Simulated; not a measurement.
Wanted: the native input for a run.

```
Task                : single point
Functional          : PBE
Potentials or basis : built-in PAW
Cutoff              : 420 eV (not typed: the program's choice for these potentials)
k mesh              : 9 × 9 × 9
Occupations         : gaussian, width 0.012 eV
Spin                : no spin polarisation
```

ScS:

```
Sc S
1.0
     0.00000    2.58300    2.58300
     2.58300    0.00000    2.58300
     2.58300    2.58300    0.00000
Sc S
1 1
Direct
  0.50000 0.50000 0.50000
  0.00000 0.00000 0.00000
```

One way to write it, as run:

input.yaml

```yaml
crystal:
  lattice:
    - [0.0, 2.583, 2.583]
    - [2.583, 0.0, 2.583]
    - [2.583, 2.583, 0.0]
  atoms:
    - { symbol: Sc, position: [0.5, 0.5, 0.5] }
    - { symbol: S, position: [0.0, 0.0, 0.0] }
hamiltonian:
  xc: pbe
  pseudopotentials: { kind: paw }
kpoints:
  mp_grid: { grid: [9, 9, 9] }
scf:
  occupations: { method: gaussian, width: 0.012 }
output:
  forces: true
  stress: true
  eigenvalues: true
```

Potentials or basis: built-in PAW.

Command:

```sh
$ dft run input.yaml --threads 2 --pin off --max-ram 5632MiB --backend cpu --events-out ev --progress --plain --runs-dir out
```

It gave:

The pressure is 3.1 GPa and the band gap on the k mesh is none (metal or under the smearing width).

It took 0.52 s on 2 threads of Arm Neoverse V2, on a shared host, peak memory 0.29 GiB.
